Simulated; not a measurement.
# La2Sb (I4/mmm): a single-point run

Wanted: a converged single-point run for La2Sb (I4/mmm), and a check of what comes out. The structure is shown as the input types it.

Program: an electronic-structure code. Level of theory: DFT r2SCAN, scalar-relativistic, plane waves, PAW. These are calculated values, not measurements.

## 1. Starting point

Symmetry: I4/mmm, No. 139, tetragonal system. The conventional cell has a = 4.656 Å, b = 4.656 Å, c = 18.305 Å, α = 90.00°, β = 90.00°, γ = 90.00°. La (site symmetry mmm) has 4 La at 3.29 Å and 4 Sb at 3.44 Å in its first shell of neighbours. La (site symmetry 4mm) has 5 Sb at 3.35 to 3.38 Å in its first shell of neighbours. Around Sb (site symmetry 4mm) lie 9 La at 3.35 to 3.44 Å.

As a file:

```xyz
6
Lattice="-2.3282 2.3282 9.1524 2.3282 -2.3282 9.1524 2.3282 2.3282 -9.1524" Properties=species:S:1:pos:R:3 pbc="T T T"
La    0.0000    2.3282    0.0000
La    2.3282    0.0000    0.0000
La    0.0000    0.0000    5.8766
La    0.0000    0.0000   12.4282
Sb    0.0000    0.0000    2.5313
Sb    0.0000    0.0000   15.7734
```

## 2. Running it

Input file input.yaml:

```yaml
crystal:
  lattice:
    - [-2.3281621344, 2.3281621344, 9.1523597131]
    - [2.3281621344, -2.3281621344, 9.1523597131]
    - [2.3281621344, 2.3281621344, -9.1523597131]
  atoms:
    - { symbol: La, position: [0.5, 0.0, 0.5] }
    - { symbol: La, position: [0.0, 0.5, 0.5] }
    - { symbol: La, position: [0.3210410486, 0.3210410486, 0.0] }
    - { symbol: La, position: [0.6789589514, 0.6789589514, 0.0] }
    - { symbol: Sb, position: [0.1382859372, 0.1382859372, 0.0] }
    - { symbol: Sb, position: [0.8617140628, 0.8617140628, 0.0] }
basis:
  ecutwfc: 500
  ecutrho_ratio: 4
kpoints:
  mp_grid: { grid: [8, 8, 8] }
hamiltonian:
  xc: r2scan
scf:
  occupations: { method: fixed }
  max_iter: 80
output:
  forces: true
  stress: true
```

On the command line:

```sh
$ dft run input.yaml --threads 4 --pin off --max-ram 7168MiB --backend cpu --events-out ev --progress --plain --runs-dir out
```

What happens when this is run?

The run converged and reported no error, with warnings (band overlap at count, metallic iterate). That alone doesn't make the input a sound one.

The suspect setting: scf.occupations.method is fixed; scf.occupations.width is missing. The risk: fixed occupations where they can't hold. It still converged here, which does not make the setting sound.

To check: set scf.occupations.method to gaussian and scf.occupations.width to 0.05.

Timing: of two timed runs behind this (inputs of 6 atoms), the shorter took 13 s of wall time and the longer 2.1 min, on 4 threads of Arm Neoverse V1 or Intel Xeon 6975P-C (Granite Rapids). Among them: r2SCAN single point, 2.1 min. The hosts were shared with other jobs. The program was a development build.
